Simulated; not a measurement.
NaZrSe$_{2}$ as an electrode: from total energies to capacity

All numbers below come from DFT PBE+D3(BJ), scalar-relativistic, plane waves, PAW.

Settings: cutoff 420 eV, Γ-centred mesh 12×12×6 on the computed 3-atom cell, Gaussian smearing of 0.10 eV; no spin polarisation for the host; each changed cell takes a mesh and smearing chosen by its own gap and starts from the host's moments or customary ones, or runs without spin. Cells and atoms are relaxed to the nearest stationary point that keeps the symmetry of their start (forces under 0.02 to 0.04 eV/Å, stress under 0.1 to 0.2 GPa); energies are at zero smearing, without zero-point or thermal terms.

Relaxed ZrSe2, the empty host:

```cif
data_structure
_symmetry_space_group_name_H-M 'P 1'
_symmetry_Int_Tables_number 1
_cell_length_a 3.7361
_cell_length_b 3.7361
_cell_length_c 6.0363
_cell_angle_alpha 90.000
_cell_angle_beta 90.000
_cell_angle_gamma 120.000
_cell_volume 72.97
loop_
_atom_site_label
_atom_site_type_symbol
_atom_site_fract_x
_atom_site_fract_y
_atom_site_fract_z
_atom_site_occupancy
Zr1 Zr 0.00000 0.00000 0.00000 1
Se1 Se 0.33333 0.66667 0.26490 1
Se2 Se 0.66667 0.33333 0.73510 1
```

With Na put in and relaxed:

```xyz
4
Lattice="3.7427 0.0000 0.0000 -1.8714 3.2413 0.0000 0.0000 0.0000 7.2136" Properties=species:S:1:pos:R:3 pbc="T T T"
Zr    0.0000    0.0000    0.0000
Se    0.0000    2.1609    1.6566
Se    1.8714    1.0804    5.5570
Na    0.0000    0.0000    3.6068
```

The cell NaZrSe2 (87.5 Å³, 272.2 g/mol) and the cell ZrSe2 (73.0 Å³) differ by 1 Na. Moving that ion from the filled cell into Na metal costs E(emptied) + 1 E(Na) − E(filled) = 1.423 eV.

Question: Work out the mean voltage, the capacity and the energy density of the active material.

Answer: Each Na carries 1 electron, so V = 1.423 eV / (1 × 1 e) = 1.42 V against Na/Na⁺; entropy and pV terms between solids usually shift this by less than 0.1 V. With F/3.6 = 26,801 mAh/mol the capacity per mass of the filled compound is 26,801 × 1 / 272.2 = 98 mAh/g, and per volume 26,801 × 1 / (0.6022 × 87.51) = 509 mAh/cm³. Times the voltage: 140 Wh/kg and 724 Wh/L against Na metal; that mass already holds the cycled Na, while the volume of the plated metal, any excess of it and all inactive parts aren't counted. The cell shrinks by 16.6 % on emptying. These are ideal figures for a topotactic reaction: kinetics, other orderings and break-up into other phases aren't tested.

Spin polarisation was left out, and a magnetic state may lie lower.

Cost: 3 runs of about 3 core-minutes in all, on Arm Neoverse V2 (shared hosts).